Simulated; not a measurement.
ZrO₂ (started from an entry of an open crystallographic database), relaxed with r2SCAN: it is cubic, Fm-3m (No. 225); conventional cell a = 5.089 Å, 10.99 Å³ an atom. Zr has 8 O at 2.20 Å; O has 4 Zr at 2.20 Å. One-shot G0W0@PBE in a PAW code on a 6×6×6 mesh (contour deformation, no spin-orbit coupling), from a PBE gap of 3.361 eV over the mesh points (the G0W0 gap is indirect on the mesh); the number N of bands summed and the screening cutoff rise together. Calculated for a static, non-magnetic cell.

```csv
N,cutoff (eV),1000/N,G0W0 gap (eV)
86,100,11.628,4.651
192,180,5.208,4.807
```

Q: Lay a straight line in 1000/N through these rows.

A: The slope is -0.0243 eV per unit of 1000/N and the intercept 4.934 eV.

Q: Predict the gap at N = 362 (260 eV).

A: 4.934 + (-0.0243) × 2.762 = 4.867 eV; the run gives 4.896 eV, +0.029 eV from the line.

Q: With that run's result added, what limit do the last two rows suggest?

A: Their slope is (4.896 − 4.807)/(2.762 − 5.208) = -0.0364, which meets 1/N = 0 at 5.00 eV, against 4.934 eV from the first line. The slope steepens, so 1/N isn't yet asymptotic and the true limit probably lies higher still; the k mesh isn't extrapolated.

Timing: 3 timed runs behind this (inputs of 3 atoms) needed 5.7 to 9.1 s of wall time each, on one NVIDIA H100 GPU, with 2 threads of AMD EPYC 7R13 (Zen 3). The hosts were shared, and the program was a development build.
